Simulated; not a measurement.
## LiBr: what symmetry allows forces and stress to be

```xyz
2
Lattice="0.0000 2.6638 2.6226 2.6226 0.0000 2.6226 2.6226 2.6638 0.0000" Properties=species:S:1:pos:R:3 pbc="T T T"
Li    0.0000    0.0582    0.0000
Br    2.6226    2.6055    2.6226
```

Computed with DFT PBE, scalar-relativistic, plane waves, PAW.

Settings: cutoff 420 eV, Γ-centred mesh 8×8×8 on the computed 2-atom cell, Gaussian smearing of 0.02 eV; no spin polarisation.

This distorted cell has space group I4mm, with 8 operations.

Problem. Without a calculation: in which directions can each atom feel a force?

Solution. A force must be left unchanged by every operation that keeps its atom in place, so it lies in the space that those operations leave fixed. Atoms that the group maps onto each other feel forces of one size.
```json
{"atom": "Li1", "site symmetry": "4mm", "operations at the site": "8", "equivalent to atom": "1", "allowed force (Cartesian)": "along (0.00, 1.00, 0.00)"}
{"atom": "Br2", "site symmetry": "4mm", "operations at the site": "8", "equivalent to atom": "2", "allowed force (Cartesian)": "along (0.00, 1.00, 0.00)"}
```

That leaves 2 independent force components of 6, tied by 1 condition that the forces sum to zero, so 1 remains. A relaxation in this cell that keeps the symmetry moves the atoms in these directions alone.

Problem. And the stress tensor?

Solution. It must be invariant under the point group, which leaves 2 independent components: yz, xz, xy vanish; xx = zz.

Problem. Do the computed values obey this?

Solution. Yes. Forces (eV/Å):
```
Li1  0.000 -0.118  0.000
Br2  0.000  0.118  0.000
```

Stress (GPa, compression positive, xx yy zz yz xz xy): 4.80 4.60 4.80 0.00 0.00 0.00. The program imposes the same operations on density, forces and stress, so this confirms the analysis and is no independent test of the calculation.

Timing: the PBE single point behind this (2 atoms in its input) took 4.5 s of wall time on one thread (processor not recorded). Launch command: `dft run input.yaml --threads 1 --pin off --max-ram 1331MiB --backend cpu --events-out ev --progress --plain --runs-dir out`. The program was a development build.
